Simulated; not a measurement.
HgS under changes of volume

One of the cells (21.736 Å³/atom); the others are scaled copies at fixed shape and fractional positions:

```xyz
2
Lattice="0.0000 2.7908 2.7908 2.7908 0.0000 2.7908 2.7908 2.7908 0.0000" Properties=species:S:1:pos:R:3 pbc="T T T"
Hg    0.0000    0.0000    0.0000
S     2.7908    2.7908    2.7908
```

Measurements of this composition are mostly on another form, of space group No. 152.

| Property | Result |
| --- | --- |
| Program | unnamed code |
| Functional | PBE |
| Potentials or basis | all-electron LAPW, scalar-relativistic |
| Cutoff | 218 eV (chosen from the basis error) |
| Basis error allowed | 0.0005 eV/atom |
| k mesh | 8 × 8 × 8 |
| Occupations | fermi-dirac, width 0.05 eV |
| Spin | no spin polarisation |

```tsv
volume (Å³/atom)	energy over the lowest point (meV/atom)	pressure (GPa)
20.431	12.49	4.0
20.866	?	?
21.301	0.07	0.7
21.736	0.00	-0.6
22.170	3.40	-1.8
22.605	9.85	-2.9
23.040	19.00	-3.8
```

Q: What does the run at 20.866 Å³/atom give?

A: Energy over the lowest point 4.06 meV/atom; pressure 2.3 GPa.

Worked out: A Birch-Murnaghan fit of order 3 (a polynomial in V^(-2/3)) to the other rows has its minimum at 21.52 Å³/atom with B0 = V·E''(V) = 67 GPa and B' = 5.2. It gives 4.05 meV/atom at 20.866 Å³/atom, against the run's 4.06, and -dE/dV = 2.3 GPa, against 2.3.

Energies are extrapolated to zero smearing.

Cost: 7 timed runs behind this (PBE single point; inputs of 2 atoms) took 6.8 to 7.6 s of wall time each (median 7 s), on one thread of Intel Xeon Platinum 8375C (Ice Lake). Launch command: `dft run input.yaml --threads 1 --pin off --max-ram 3072MiB --backend cpu --events-out ev --progress --plain --runs-dir out`. The hosts were shared, so the times are rough. The program was a development build.
